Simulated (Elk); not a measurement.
# InP under changes of volume

One of the cells (25.167 Å³/atom); the others are scaled copies at fixed shape and fractional positions:

```
In P
1.0
     0.00000    2.93050    2.93050
     2.93050    0.00000    2.93050
     2.93050    2.93050    0.00000
In P
1 1
Direct
  0.00000 0.00000 0.00000
  0.75000 0.75000 0.75000
```

| Property | Result |
| --- | --- |
| Program | Elk 11.2.3 (patched build) |
| Functional | LDA |
| Potentials or basis | APW+lo converged |
| rgkmax | 10 |
| k mesh | 8 × 8 × 8 |
| Occupations | fermi-dirac, width 0.05 eV |
| Spin | no spin polarisation |

| volume (Å³/atom) | energy over the lowest point (meV/atom) | gap on the mesh (eV) |
| --- | --- | --- |
| 23.657 | 11.32 | 0.81 |
| 24.160 | 3.07 | 0.70 |
| 24.663 | 0.00 | 0.59 |
| 25.167 | 1.58 | 0.48 |
| 25.670 | ? | ? |
| 26.173 | 16.70 | 0.27 |
| 26.677 | 29.35 | 0.16 |

Q: What does the run at 25.670 Å³/atom give?

A: Energy over the lowest point 7.29 meV/atom; gap on the mesh 0.37 eV.

Worked out: A Birch-Murnaghan fit of order 3 (a polynomial in V^(-2/3)) to the other rows has its minimum at 24.73 Å³/atom with B0 = V·E''(V) = 71 GPa and B' = 4.8. It gives 7.31 meV/atom at 25.670 Å³/atom, against the run's 7.29. A straight line through the other rows of the gap, of slope -5.4 eV per unit of ln V (its deformation potential), gives 0.37 eV, against the run's 0.37.

Energies are extrapolated to zero smearing.

Caveats: spin-orbit coupling is left out, which moves the levels of the heavy elements; some core charge leaks from the spheres.

Cost: 7 timed runs behind this (LDA equation of state; inputs of 2 atoms) needed 2.3 to 2.9 min of wall time each (median 2.6 min), on 2 threads of Arm Neoverse V1. Launch command: `OMP_NUM_THREADS=2 elk`. The hosts were shared with other jobs.
